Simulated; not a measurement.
A 4-atom cell of BaO (P6_3/mmc) from a materials database, relaxed with r2SCAN: it is hexagonal, P6_3/mmc (No. 194); conventional cell a = 3.787 Å, c = 6.617 Å, 20.54 Å³ an atom. Ba has 6 O at 2.74 Å; O has 6 Ba at 2.74 Å. The primitive cell holds 4 atoms in 82.17 Å³. No magnetic order and no zero-point or thermal motion.

Computed values: HSE06+SOC (6×6×2) gives a least gap of 3.80 eV, with the direct gap within 0.05 eV of it. PBEsol's static dielectric constant, on its own cell and averaged over directions, is 26.6.

**What is the density?** The cell holds 2 Ba, 2 O: M = 2×137.327 + 2×15.999 = 306.65 u in V = 82.17 Å³. ρ = 1.66054 × M/V = 1.66054 × 306.65/82.17 = 6.197 g/cm³, for the static r2SCAN lattice.

**At what wavelength does absorption set in by HSE06+SOC, excitons left aside?** λ = 1239.84 eV nm/E: 326 nm for the least gap. That lies in the ultraviolet, so by this gap the crystal is transparent to visible light.

**As a gate dielectric 5 nm thick, what equivalent oxide thickness and capacitance would it have, with 3.9 for amorphous SiO₂?** EOT = t × 3.9/κ = 5 × 3.9/26.6 = 0.73 nm; C/A = ε₀κ/t = 8.854 × 26.6/5 = 47.1 fF/µm². This takes the ideal crystal's mean κ, without interface layers; the tensor is anisotropic (16.8, 16.8, 46.2), so an oriented film differs.

Only the levels marked +SOC include spin-orbit coupling.

The meshes of the hybrids are coarse, so their gaps aren't converged to the digits shown.

Timing: 7 timed runs behind this needed 3.1 s to 4.9 min of wall time each (median 20 s), on 2 threads of Arm Neoverse V2. For example: PBE band structure (4 atoms), 4.1 s; PBE relaxation (4 atoms), 8.8 s; PBEsol relaxation (4 atoms), 20 s; r2SCAN relaxation (4 atoms), 29 s; PBEsol phonon run, 41 s. This isn't a like-for-like benchmark. The hosts were shared, and the program was a development build.
